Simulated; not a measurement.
**TiO: how the energy converges with the cutoff**

TiO, P1, a = 3.055 Å, b = 3.081 Å, c = 3.278 Å, α, β, γ = 90.5°, 89.6°, 121.6°. The program: PBEsol, PAW, cutoff varied, Γ-centred 12×12×8 mesh on 2 atoms, Gaussian smearing 0.10 eV; no spin polarisation. Single points at one geometry with displaced atoms, the cutoff alone changed; ΔE is the energy at zero smearing over the run at 600 eV. The runs up to 350 eV lie under the cutoff recommended for these PAW datasets.

| cutoff (eV) | ΔE (meV/atom) |
| --- | --- |
| 200 | 5972.98 |
| 250 | 1461.79 |
| 300 | 288.49 |
| 350 | 54.01 |
| 420 | ? |

Question: Assume ΔE falls exponentially with the cutoff, fit y = ln ΔE against x, the cutoff in eV, to the other rows, and predict the missing value.

Answer: y = 8.695, 7.287, 5.665, 3.989. Means x = 275.0, y = 6.4090; Σ(Δx)² = 12500, ΣΔxΔy = -393.5; the slope is their ratio. y = 15.07 − 0.03148 x, a factor of ten per 73 eV. At 420 eV this gives ΔE = 6.35 meV/atom. The run gave 3.72, a ratio of 1.71. Between neighbouring rows the decay runs from a factor of ten per 60 eV to one per 82 eV, so one exponential is only a rough guide.

This form isn't the usual stable structure of the compound.

6 further runs of this set didn't finish or converge.

Cost: 6 runs of about 1.8 core-minutes in all, on Intel Xeon Platinum 8259CL (Skylake/Cascade Lake) (shared hosts).